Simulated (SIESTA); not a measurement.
Input of a SIESTA 5.4.2 run:

File SiC.fdf:

```
SystemName                      SiC
SystemLabel                     SiC
NumberOfSpecies                 2
NumberOfAtoms                   2
%block ChemicalSpeciesLabel
  1  14 Si
  2   6 C
%endblock ChemicalSpeciesLabel

LatticeConstant                 1.0 Ang
%block LatticeVectors
     0.0000000000     2.1790000000     2.1790000000
     2.1790000000     0.0000000000     2.1790000000
     2.1790000000     2.1790000000     0.0000000000
%endblock LatticeVectors
AtomicCoordinatesFormat         Fractional
%block AtomicCoordinatesAndAtomicSpecies
     0.0000000000     0.0000000000     0.0000000000  1  Si
     0.7500000000     0.7500000000     0.7500000000  2  C
%endblock AtomicCoordinatesAndAtomicSpecies

%block kgrid.MonkhorstPack
   10   0   0  0.0
    0  10   0  0.0
    0   0  10  0.0
%endblock kgrid.MonkhorstPack
XC.Functional                   GGA
XC.Authors                      PBEsol
PAO.BasisSize                   DZP
PAO.EnergyShift                 0.003 Ry
Mesh.Cutoff                     500 Ry
OccupationFunction              FD
ElectronicTemperature           0.05 eV
MaxSCFIterations                120
SCF.MustConverge                false
SCF.Mixer.Method                Pulay
SCF.Mixer.Weight                0.25
SCF.Mixer.History               8
SCF.DM.Tolerance                5.0e-05
SCF.H.Tolerance                 1.0e-03 eV
WriteForces                     true
Charge.Mulliken                 end
BandLinesScale                  ReciprocalLatticeVectors
%block BandLines
    1    0.000000   0.000000   0.000000  \Gamma
   12    0.500000   0.000000   0.500000  X
    6    0.500000   0.250000   0.750000  W
    4    0.375000   0.375000   0.750000  K
   13    0.000000   0.000000   0.000000  \Gamma
   11    0.500000   0.500000   0.500000  L
    8    0.625000   0.250000   0.625000  U
    4    0.500000   0.250000   0.750000  W
    9    0.500000   0.500000   0.500000  L
    8    0.375000   0.375000   0.750000  K
    1    0.625000   0.250000   0.625000  U
    4    0.500000   0.000000   0.500000  X
%endblock BandLines
```

Potentials or basis: PseudoDojo 0.4 standard (PBEsol files), DZP (energy shift 0.003 Ry).

Run with:

```sh
$ siesta SiC.fdf > SiC.out 2>&1
```

Estimate the band gap along the path.

1.22 eV, indirect (least direct gap 4.46 eV).

What does it give for the band gap on the k mesh?

1.22 eV, indirect (least direct gap 4.46 eV).

Predict the pressure.

2.9 GPa.

Levels at the corners of the path, in eV from the valence-band top:
| point | band 1 | band 2 | band 3 | band 4 | band 5 | band 6 | band 7 | band 8 | band 9 |
| --- | --- | --- | --- | --- | --- | --- | --- | --- | --- |
| Γ | -15.43 | 0.00 | 0.00 | 0.00 | 7.24 | 7.24 | 7.24 | 7.49 | 14.56 |
| X | -10.33 | -7.89 | -3.23 | -3.23 | 1.22 | 4.19 | 14.01 | 14.01 | 14.82 |
| W | -10.10 | -7.09 | -5.05 | -4.78 | 5.17 | 9.53 | 9.66 | 9.68 | 14.14 |
| K | -10.33 | -7.35 | -5.62 | -2.64 | 2.99 | 7.74 | 11.97 | 12.54 | 13.17 |
| Γ | -15.43 | 0.00 | 0.00 | 0.00 | 7.24 | 7.24 | 7.24 | 7.49 | 14.56 |
| L | -11.82 | -8.63 | -1.07 | -1.07 | 5.48 | 7.11 | 7.11 | 11.15 | 17.35 |
| U | -10.33 | -7.35 | -5.62 | -2.64 | 2.99 | 7.74 | 11.97 | 12.54 | 13.17 |
| W | -10.10 | -7.09 | -5.05 | -4.78 | 5.17 | 9.53 | 9.66 | 9.68 | 14.14 |
| L | -11.82 | -8.63 | -1.07 | -1.07 | 5.48 | 7.11 | 7.11 | 11.15 | 17.35 |
| K | -10.33 | -7.35 | -5.62 | -2.64 | 2.99 | 7.74 | 11.97 | 12.54 | 13.17 |
| U | -10.33 | -7.35 | -5.62 | -2.64 | 2.99 | 7.74 | 11.97 | 12.54 | 13.17 |
| X | -10.33 | -7.89 | -3.23 | -3.23 | 1.22 | 4.19 | 14.01 | 14.01 | 14.82 |

Caveat: the basis of atomic orbitals isn't converged, which shifts pressures, moduli and gaps.

**The experiment to reproduce.**

From “Insight into the structural, elastic and electronic properties of a new orthorhombic 6O-SiC polytype”, 2020, pmc:7200658, for a bulk crystal of SiC: band gap 2.4 eV (indirect).

Measured gap of SiC: 2.4 eV (indirect; quoted in “Insight into the structural, elastic and electronic properties of a new orthorhombic 6O-SiC polytype”, 2020, pmc:7200658). This calculation gives 1.22 eV (-1.18 eV). The value is that of PBEsol in an atomic basis (PseudoDojo 0.4 standard (PBEsol files), DZP (energy shift 0.003 Ry)), whose error adds to the functional's,, without temperature or zero-point motion. Semilocal functionals fall short of measured gaps as a rule.

Time and hardware: a run of the PBEsol band structure behind this (2 atoms in its input) took 40 s of wall time on one thread of Arm Neoverse V1. The host was shared with other jobs.
